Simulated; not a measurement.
Crystal: EuGe3Rh.

```
Eu Rh Ge
1.0
    -2.20492    2.20492    5.03500
     2.20492   -2.20492    5.03500
     2.20492    2.20492   -5.03500
Eu Rh Ge
1 1 3
Direct
  0.00196 0.00196 0.00000
  0.34877 0.34877 0.00000
  0.58654 0.58654 0.00000
  0.74427 0.24427 0.50000
  0.24427 0.74427 0.50000
```

The cell is a database's computed one.

```yaml
Program: an electronic-structure code
Task: relaxation of cell and atoms
Functional: PBE
Dispersion: D3(BJ)
Potentials_or_basis: built-in PAW
Cutoff: "420 eV (not typed: the program's choice for these potentials)"
k_mesh: 9 × 9 × 9
Occupations: fermi-dirac, width 0.05 eV
Spin: collinear spin, ferromagnetic start
Starting_moments: "[7.0, 0.6, 0.0, 0.0, 0.0] μB"
```

At the start: volume 19.58 Å³/atom.

Q: Where does the relaxation end?

A: It ends after 4 steps and the volume is 19.22 Å³/atom (-1.8 %); space group I4mm (No. 107, to 0.05 Å); moment 6.71 μB per cell.

The path:
| step | energy change (eV) | largest force (eV/Å) | volume (Å³) |
| --- | --- | --- | --- |
| 1 | 0.0000 | 0.0619 | 97.91 |
| 2 | -0.0104 | 0.0312 | 95.70 |
| 3 | -0.0108 | 0.0086 | 96.12 |
| 4 | -0.0101 | 0.0086 | 96.12 |

Final structure:
```
Eu Rh Ge
1.0
    -2.18794    2.18794    5.01976
     2.18794   -2.18794    5.01976
     2.18794    2.18794   -5.01976
Eu Rh Ge
1 1 3
Direct
  0.00206 0.00206 0.00000
  0.34964 0.34964 0.00000
  0.58668 0.58668 0.00000
  0.74371 0.24371 0.50000
  0.24371 0.74371 0.50000
```

Caveat: the plane-wave basis is chosen anew once the cell has moved, so the energies of steps on either side of that aren't comparable; without U or exact exchange the f levels are misplaced, which can close gaps and shift moments and volumes.

The PBE+D3(BJ) cell relaxation behind this (5 atoms in its input) took 59 s of wall time on 2 threads of AMD EPYC 9R45 (Zen 5), with a peak memory of 0.86 GiB. Command: `dft run input.yaml --threads 2 --pin off --max-ram 5632MiB --backend cpu --events-out ev --progress --plain --runs-dir out`. The host was shared with other jobs. The program was a development build.
